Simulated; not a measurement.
# V: the effect of target pressure

The system is V.

```
V
1.0
    -1.51435    1.51435    1.51435
     1.51435   -1.51435    1.51435
     1.51435    1.51435   -1.51435
V
1
Direct
  0.00000 0.00000 0.00000
```

Alike in all runs:

| Property | Result |
| --- | --- |
| Program | unnamed code |
| Task | relaxation of cell and atoms |
| Functional | PBEsol |
| Potentials or basis | built-in PAW |
| Cutoff | 420 eV (not typed: the program's choice for these potentials) |
| k mesh | 12 × 12 × 12 |
| Occupations | fermi-dirac, width 0.05 eV |
| Spin | collinear spin, ferromagnetic start |
| Starting moments | [2.0] μB |

Each run relaxes the cell or the atoms first.

```tsv
target pressure	relaxed volume (Å³/atom)
0 GPa	12.94
2 GPa	12.81
5 GPa	12.62
10 GPa	?
20 GPa	11.84
30 GPa	11.42
```

**Question.** What does the run with target pressure 10 GPa give?

**Answer.** Relaxed volume 12.34 Å³/atom.

Worked out: In Murnaghan's law V^(-B') rises as a straight line in P. The other rows fit best with B' = 3.5, V0 = 12.94 Å³/atom and B0 = 191 GPa, which gives 12.33 Å³/atom at 10 GPa, against the run's 12.34.

Caveats: the plane-wave basis is chosen anew once the cell has moved, so the energies of steps on either side of that aren't comparable; the PAW data sets come from PBE, with cores solved anew for the run's functional, which leaves a small shift of forces and pressure; the starting moments weren't kept; the volume moved by over 15 % (some runs).

Timing: 6 timed runs behind this (PBEsol cell relaxation) needed 5.3 to 6.5 s of wall time each (median 5.6 s), on 2 threads of Arm Neoverse V2. Launch command: `dft run input.yaml --threads 2 --pin off --max-ram 5632MiB --backend cpu --events-out ev --progress --plain --runs-dir out`. The hosts were shared, so the times are rough. The program was a development build.
